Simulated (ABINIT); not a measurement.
# NbRu (Pm-3m) in ABINIT: convergence with k mesh

Aim: find how far k mesh must go before the results for NbRu settle, at PBE. This setting moves, with any that are tied to it; all else stays.

Everything below comes from runs of ABINIT 10.8.3 (patched build). Logs are shortened: lines on timing, memory, paths and dates and some standing lists are left out, and cuts for length are marked. The log counts tension as positive stress, the text compression.

**1. Starting point**

It takes space group Pm-3m (No. 221, cubic). Conventional cell: a = 3.184 Å, b = 3.184 Å, c = 3.184 Å, α = 90.00°, β = 90.00°, γ = 90.00°. Ru (site symmetry m-3m) is surrounded by 8 Nb at 2.76 Å. Around Nb (site symmetry m-3m) lie 8 Ru at 2.76 Å.

**2. With k mesh 2 × 2 × 2**

File run.abi:

```
# Pseudopotentials
pp_dirpath "./"
pseudos "Ru.GGA_PBE-JTH.xml, Nb.GGA_PBE-JTH.xml"

# Structure
acell 3*1.0 Angstrom
rprim
     3.1840000000     0.0000000000     0.0000000000
     0.0000000000     3.1840000000     0.0000000000
     0.0000000000     0.0000000000     3.1840000000
ntypat 2
znucl 44 41
natom 2
typat 1 2
xred
     0.5000000000     0.5000000000     0.5000000000
     0.0000000000     0.0000000000     0.0000000000

# Plane-wave basis
ecut 435.382180 eV
pawecutdg 32.0
pawxcdev 0

# k points
kptopt 1
ngkpt 2 2 2
nshiftk 1
shiftk 0.0 0.0 0.0

# Exchange and correlation
ixc 11

# Bands and occupations
nband 19
occopt 6
tsmear 0.00367493

# SCF cycle
nstep 100
tolvrs 1.0e-9

# Output
iomode 3
prtwf 0
prtden 0
prteig 0
prtebands 0
enunit 2
prtvol 2
```

Potentials or basis: JTH PAW PBE v2.0.

The run is started by

```sh
$ abinit run.abi > log 2>&1
```

run.abo:

```text
.Version 10.8.3 of ABINIT
 Symmetries : space group Pm -3 m (#221); Bravais cP (primitive cubic)
================================================================================
 Values of the parameters that define the memory need of the present run
     intxc =       0    ionmov =       0      iscf =      17    lmnmax =      18
     lnmax =       6     mgfft =      24  mpssoang =       3    mqgrid =    3001
     natom =       2  nloc_mem =       2    nspden =       1   nspinor =       1
    nsppol =       1      nsym =      48    n1xccc =       1    ntypat =       2
    occopt =       6   xclevel =       2
       mpw =         346          nfft =       13824          nkpt =           4
 PAW method is used; the additional fine FFT grid is defined by:
   mgfftf=        32    nfftf =     32768
================================================================================
================================================================================

--------------------------------------------------------------------------------
------------- Echo of variables that govern the present computation ------------
--------------------------------------------------------------------------------
 -outvars: echo values of preprocessed input variables --------
            acell      1.8897261259E+00  1.8897261259E+00  1.8897261259E+00 Bohr
              amu      1.01070000E+02  9.29063800E+01
             ecut      1.60000000E+01 Hartree
           enunit           2
              ixc          11
         kptrlatt        2    0    0      0    2    0      0    0    2
          kptrlen      1.20337760E+01
            natom           2
            nband          19
            ngfft          24      24      24
          ngfftdg          32      32      32
             nkpt           4
            nstep         100
             nsym          48
           ntypat           2
           occopt           6
        pawecutdg      3.20000000E+01 Hartree
         pawxcdev           0
           prtden           0
        prtebands           0
           prteig           0
           prtvol           2
            prtwf           0
            rprim      3.1840000000E+00  0.0000000000E+00  0.0000000000E+00
                       0.0000000000E+00  3.1840000000E+00  0.0000000000E+00
                       0.0000000000E+00  0.0000000000E+00  3.1840000000E+00
          spgroup         221
           tolvrs      1.00000000E-09
           tsmear      3.67493000E-03 Hartree
            typat      1  2
           useylm           1
           xangst      1.5920000000E+00  1.5920000000E+00  1.5920000000E+00
                       0.0000000000E+00  0.0000000000E+00  0.0000000000E+00
            xcart      3.0084439924E+00  3.0084439924E+00  3.0084439924E+00
                       0.0000000000E+00  0.0000000000E+00  0.0000000000E+00
             xred      5.0000000000E-01  5.0000000000E-01  5.0000000000E-01
                       0.0000000000E+00  0.0000000000E+00  0.0000000000E+00
            znucl       44.00000   41.00000

================================================================================

 chkinp: Checking input parameters for consistency.

================================================================================
== DATASET  1 ==================================================================

--- !DatasetInfo
iteration_state: {dtset: 1, }
[... 170 lines left out ...]
   0.67241    0.67241    0.67241
      occupation numbers for kpt#   1
   2.00000    2.00000    2.00000    2.00000    2.00000    2.00000    2.00000    2.00000
   2.00000    2.00000    2.00000    2.00000    2.00000    2.00000    0.00000    0.00000
   0.00000    0.00000    0.00000
 kpt#   2, nband= 19, wtk=  0.37500, kpt=  0.5000  0.0000  0.0000 (reduced coord)
  -2.13222   -1.48669   -1.03442   -1.03064   -1.03064   -0.61756   -0.60251   -0.60251
   0.37989    0.38901    0.40391    0.45810    0.46411    0.46411    0.49862    0.53630
   0.53630    0.57860    0.61002
      occupation numbers for kpt#   2
   2.00000    2.00000    2.00000    2.00000    2.00000    2.00000    2.00000    2.00000
   2.00000    2.00000    2.00000    2.00000    2.00000    2.00000    2.00000    1.30894
   1.30894    0.00000    0.00000
 kpt#   3, nband= 19, wtk=  0.37500, kpt=  0.5000  0.5000  0.0000 (reduced coord)
  -2.13197   -1.48543   -1.03496   -1.03496   -1.03027   -0.61406   -0.61406   -0.60100
   0.33008    0.33878    0.40039    0.40039    0.53523    0.54784    0.57512    0.57512
   0.59581    0.66625    0.68590
      occupation numbers for kpt#   3
   2.00000    2.00000    2.00000    2.00000    2.00000    2.00000    2.00000    2.00000
   2.00000    2.00000    2.00000    2.00000    1.71641   -0.00024    0.00000    0.00000
   0.00000    0.00000    0.00000
 kpt#   4, nband= 19, wtk=  0.12500, kpt=  0.5000  0.5000  0.5000 (reduced coord)
  -2.13173   -1.48430   -1.03413   -1.03413   -1.03413   -0.61463   -0.61463   -0.61463
   0.41700    0.41700    0.41700    0.43718    0.43718    0.43718    0.53813    0.53813
   0.67166    0.67166    0.79349
      occupation numbers for kpt#   4
   2.00000    2.00000    2.00000    2.00000    2.00000    2.00000    2.00000    2.00000
   2.00000    2.00000    2.00000    2.00000    2.00000    2.00000    0.49892    0.49892
   0.00000    0.00000    0.00000
 Fermi (or HOMO) energy (eV) =  14.61209   Average Vxc (eV)= -12.60987
 Eigenvalues (   eV  ) for nkpt=   4  k points:
 kpt#   1, nband= 19, wtk=  0.12500, kpt=  0.0000  0.0000  0.0000 (reduced coord)
 -58.02780  -40.47979  -28.06008  -28.06008  -28.06008  -16.40081  -16.40081  -16.40081
   7.02239    9.04669    9.04669   12.57406   12.57406   12.57406   15.67079   15.67079
  18.29710   18.29710   18.29710
 kpt#   2, nband= 19, wtk=  0.37500, kpt=  0.5000  0.0000  0.0000 (reduced coord)
 -58.02061  -40.45491  -28.14795  -28.04519  -28.04519  -16.80464  -16.39518  -16.39518
  10.33736   10.58543   10.99092   12.46553   12.62910   12.62910   13.56811   14.59349
  14.59349   15.74449   16.59940
 kpt#   3, nband= 19, wtk=  0.37500, kpt=  0.5000  0.5000  0.0000 (reduced coord)
 -58.01384  -40.42057  -28.16272  -28.16272  -28.03507  -16.70931  -16.70931  -16.35396
   8.98203    9.21874   10.89509   10.89509   14.56422   14.90759   15.64971   15.64971
  16.21292   18.12949   18.66417
 kpt#   4, nband= 19, wtk=  0.12500, kpt=  0.5000  0.5000  0.5000 (reduced coord)
 -58.00727  -40.38979  -28.14020  -28.14020  -28.14020  -16.72489  -16.72489  -16.72489
  11.34713   11.34713   11.34713   11.89632   11.89632   11.89632   14.64332   14.64332
  18.27690   18.27690   21.59189
 Total charge density [el/Bohr^3]
)     Maximum=    1.5402E+00  at reduced coord.    0.5000    0.5000    0.5000
)Next maximum=    1.5060E+00  at reduced coord.    0.5000    0.5000    0.5313
)     Minimum=    2.9171E-02  at reduced coord.    0.5000    0.5000    0.0000
)Next minimum=    2.9171E-02  at reduced coord.    0.5000    0.0000    0.5000
   Integrated=    2.9000E+01

--- !EnergyTerms
iteration_state     : {dtset: 1, }
comment             : Components of total free energy in Hartree
kinetic             :  2.50449965568061E+01
hartree             :  2.50786889891782E+01
xc                  : -1.05105249601838E+01
Ewald energy        : -1.27927991694113E+02
psp_core            :  6.36618993816391E+00
local_psp           : -9.22757232096768E+01
PAW spherical_terms :  2.10403950533612E+01
internal            : -1.53183969326464E+02
'-kT*entropy'       : -1.05467560575166E-03
total_energy        : -1.53185024002070E+02
total_energy_eV     : -4.16837685522019E+03
...

--- !EnergyTermsDC
iteration_state     : {dtset: 1, }
comment             : '"Double-counting" decomposition of free energy'
band_energy         : -1.15323968096117E+01
Ewald energy        : -1.27927991694113E+02
psp_core            :  6.36618993816391E+00
xc_dc               : -2.27162797624541E+01
PAW spherical_terms :  2.62651270602290E+00
internal            : -1.53183965621992E+02
'-kT*entropy'       : -1.05467560575166E-03
total_energy_dc     : -1.53185020297598E+02
total_energy_dc_eV  : -4.16837675441637E+03
...

--- !EnergyTermsWithPAWCore
iteration_state     : {dtset: 1, }
comment             : 'Components of total free energy, including PAW core contributions'
Total energy        : -8.35103726147263E+03
Total energy DC     : -8.35103725776816E+03
Total energy (eV)   : -2.27243300476511E+05
Total energy DC (eV): -2.27243300375707E+05
...

 Cartesian components of stress tensor (hartree/bohr^3)
  sigma(1 1)=  1.06579810E-04  sigma(3 2)=  0.00000000E+00
  sigma(2 2)=  1.06579810E-04  sigma(3 1)=  0.00000000E+00
  sigma(3 3)=  1.06579810E-04  sigma(2 1)=  0.00000000E+00

-Cartesian components of stress tensor (GPa)         [Pressure= -3.1357E+00 GPa]
- sigma(1 1)=  3.13568627E+00  sigma(3 2)=  0.00000000E+00
- sigma(2 2)=  3.13568627E+00  sigma(3 1)=  0.00000000E+00
- sigma(3 3)=  3.13568627E+00  sigma(2 1)=  0.00000000E+00

== END DATASET(S) ==============================================================
================================================================================

 -outvars: echo values of variables after computation  --------
            acell      1.8897261259E+00  1.8897261259E+00  1.8897261259E+00 Bohr
           etotal     -1.5318502030E+02
            fcart     -0.0000000000E+00 -0.0000000000E+00 -0.0000000000E+00
                      -0.0000000000E+00 -0.0000000000E+00 -0.0000000000E+00
            rprim      3.1840000000E+00  0.0000000000E+00  0.0000000000E+00
                       0.0000000000E+00  3.1840000000E+00  0.0000000000E+00
                       0.0000000000E+00  0.0000000000E+00  3.1840000000E+00
           strten      1.0657980988E-04  1.0657980988E-04  1.0657980988E-04
                       0.0000000000E+00  0.0000000000E+00  0.0000000000E+00
           xangst      1.5920000000E+00  1.5920000000E+00  1.5920000000E+00
                       0.0000000000E+00  0.0000000000E+00  0.0000000000E+00
             xred      5.0000000000E-01  5.0000000000E-01  5.0000000000E-01
                       0.0000000000E+00  0.0000000000E+00  0.0000000000E+00
 Calculation completed.
```

It took 5.3 s on 1 thread of Arm Neoverse V2, shared host; peak memory 0.09 GiB.

What came out:

* Free energy: -4168.3768 eV
* Pressure: -3.1 GPa
* Band gap on the k mesh: none (metal or under the smearing width)
* Valence electrons inside the program's atomic spheres: Ru 13.84; Nb 10.24

**3. With k mesh 4 × 4 × 4**

run.abi: that of step 2 with these lines changed.

```diff
@@ -25,3 +25,3 @@
 kptopt 1
-ngkpt 2 2 2
+ngkpt 4 4 4
 nshiftk 1
```

Potentials or basis: JTH PAW PBE v2.0.

The run is started by

```sh
$ abinit run.abi > log 2>&1
```

Run time: 6.3 s. Hardware: 1 thread of Arm Neoverse V2, shared host; peak memory 0.09 GiB.

Results (log left out):

```yaml
Free_energy: -4169.6679 eV
Pressure: -1.6 GPa
Band_gap_on_the_k_mesh: none (metal or under the smearing width)
Valence_electrons_inside_the_program's_atomic_spheres: Ru 13.75; Nb 10.11
```

**4. With k mesh 5 × 5 × 5**

run.abi: that of step 3 with these lines changed.

```diff
@@ -25,3 +25,3 @@
 kptopt 1
-ngkpt 4 4 4
+ngkpt 5 5 5
 nshiftk 1
```

The run is started by

```sh
$ abinit run.abi > log 2>&1
```

Run time: 6.7 s. Hardware: 1 thread of Arm Neoverse V2, shared host; peak memory 0.09 GiB.

The run converged. Its results:

```yaml
Free_energy: -4169.7935 eV
Pressure: -3.1 GPa
Band_gap_on_the_k_mesh: none (metal or under the smearing width)
Valence_electrons_inside_the_program's_atomic_spheres: Ru 13.74; Nb 10.10
```

**5. With k mesh 6 × 6 × 6**

run.abi: that of step 4 with these lines changed.

```diff
@@ -25,3 +25,3 @@
 kptopt 1
-ngkpt 5 5 5
+ngkpt 6 6 6
 nshiftk 1
```

The run is started by

```sh
$ abinit run.abi > log 2>&1
```

Wall time 9.7 s (1 thread of Arm Neoverse V2, shared host); peak memory 0.09 GiB.

The run converged. Its results:

```yaml
Free_energy: -4169.7383 eV
Pressure: -2.1 GPa
Band_gap_on_the_k_mesh: none (metal or under the smearing width)
Valence_electrons_inside_the_program's_atomic_spheres: Ru 13.74; Nb 10.09
```

**6. With k mesh 7 × 7 × 7**

run.abi: that of step 5 with these lines changed.

```diff
@@ -25,3 +25,3 @@
 kptopt 1
-ngkpt 6 6 6
+ngkpt 7 7 7
 nshiftk 1
@@ -48,2 +48 @@
 enunit 2
-prtvol 2
```

Potentials or basis: JTH PAW PBE v2.0.

The run is started by

```sh
$ abinit run.abi > log 2>&1
```

It took 10 s on 1 thread of Arm Neoverse V2, shared host; peak memory 0.09 GiB.

It converged, with:

- Free energy: -4169.7874 eV
- Pressure: -3.1 GPa
- Band gap on the k mesh: none (metal or under the smearing width)
- Valence electrons inside the program's atomic spheres: Ru 13.74; Nb 10.10

**7. With k mesh 8 × 8 × 8**

run.abi: that of step 6 with these lines changed.

```diff
@@ -25,3 +25,3 @@
 kptopt 1
-ngkpt 7 7 7
+ngkpt 8 8 8
 nshiftk 1
```

The run is started by

```sh
$ abinit run.abi > log 2>&1
```

Wall time 16 s (1 thread of Arm Neoverse V2, shared host); peak memory 0.1 GiB.

It converged, with:

| Item | Value |
| --- | --- |
| Free energy | -4169.7360 eV |
| Pressure | -2.5 GPa |
| Band gap on the k mesh | none (metal or under the smearing width) |
| Valence electrons inside the program's atomic spheres | Ru 13.74; Nb 10.10 |

**8. With k mesh 10 × 10 × 10**

run.abi: that of step 7 with these lines changed.

```diff
@@ -25,3 +25,3 @@
 kptopt 1
-ngkpt 8 8 8
+ngkpt 10 10 10
 nshiftk 1
```

The run is started by

```sh
$ abinit run.abi > log 2>&1
```

Run time: 23 s. Hardware: 1 thread of Arm Neoverse V2, shared host; peak memory 0.11 GiB.

Results (log left out):

| Quantity | Value |
| --- | --- |
| Free energy | -4169.7483 eV |
| Pressure | -2.6 GPa |
| Band gap on the k mesh | none (metal or under the smearing width) |
| Valence electrons inside the program's atomic spheres | Ru 13.74; Nb 10.09 |

**9. With k mesh 12 × 12 × 12**

run.abi: that of step 8 with these lines changed.

```diff
@@ -25,3 +25,3 @@
 kptopt 1
-ngkpt 10 10 10
+ngkpt 12 12 12
 nshiftk 1
```

Potentials or basis: JTH PAW PBE v2.0.

The run is started by

```sh
$ abinit run.abi > log 2>&1
```

Run time: 35 s. Hardware: 1 thread of Arm Neoverse V2, shared host; peak memory 0.12 GiB.

Results (log left out):

* Free energy: -4169.7505 eV
* Pressure: -2.8 GPa
* Band gap on the k mesh: none (metal or under the smearing width)
* Valence electrons inside the program's atomic spheres: Ru 13.74; Nb 10.10

**10. Summary**

| k mesh | energy less the tightest run (meV/atom) | pressure (GPa) | SCF cycles | CPU time (s) | peak memory (GiB) |
| --- | --- | --- | --- | --- | --- |
| 2 × 2 × 2 | 686.88 | -3.14 | 18 | 5.3 | 0.09 |
| 4 × 4 × 4 | 41.29 | -1.63 | 13 | 6.3 | 0.09 |
| 5 × 5 × 5 | -21.50 | -3.15 | 13 | 6.7 | 0.09 |
| 6 × 6 × 6 | 6.11 | -2.09 | 13 | 9.6 | 0.09 |
| 7 × 7 × 7 | -18.45 | -3.14 | 13 | 10 | 0.09 |
| 8 × 8 × 8 | 7.27 | -2.53 | 14 | 16 | 0.1 |
| 10 × 10 × 10 | 1.09 | -2.56 | 14 | 23 | 0.11 |
| 12 × 12 × 12 | 0.00 | -2.78 | 15 | 35 | 0.12 |

Not settled before the last step: the energy (to 1 meV/atom), the pressure (to 0.1 GPa). Meshes of other sizes hit other points, so gaps and Fermi surfaces needn't settle smoothly. The tightest run that finished is the yardstick and may itself not be fully converged.
